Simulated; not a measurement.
Relaxed lattice of Al₂Ru against the functional

Method: plane-wave DFT with PAW (420 eV, 500 eV for r²SCAN). Each run relaxes cell and atoms to zero pressure from this start:

```xyz
3
Lattice="-1.5604 1.5604 4.2218 1.5604 -1.5604 4.2218 1.5604 1.5604 -4.2218" Properties=species:S:1:pos:R:3 pbc="T T T"
Al    0.0000    0.0000    5.5660
Al    0.0000    0.0000    2.8776
Ru    0.0000    0.0000    0.0000
```

```json
{
 "Γ-centred k-mesh": "18×18×18",
 "occupation rule": "Gaussian smearing, 0.1 eV",
 "spin treatment": "unpolarised"
}
```

Lengths are those of the conventional cell, space group I4/mmm.

```tsv
functional	a (Å)	c (Å)	volume (Å³/atom)	gap on mesh (eV)
LDA	3.099	8.352	13.37	metal
PBEsol	3.121	8.423	13.68	metal
PBE	3.150	8.474	14.01	metal
r2SCAN	3.122	8.445	13.72	metal
```

Cost: 4 runs of about 2.9 core-minutes in all, on Intel Xeon 6975P-C (Granite Rapids) (shared hosts).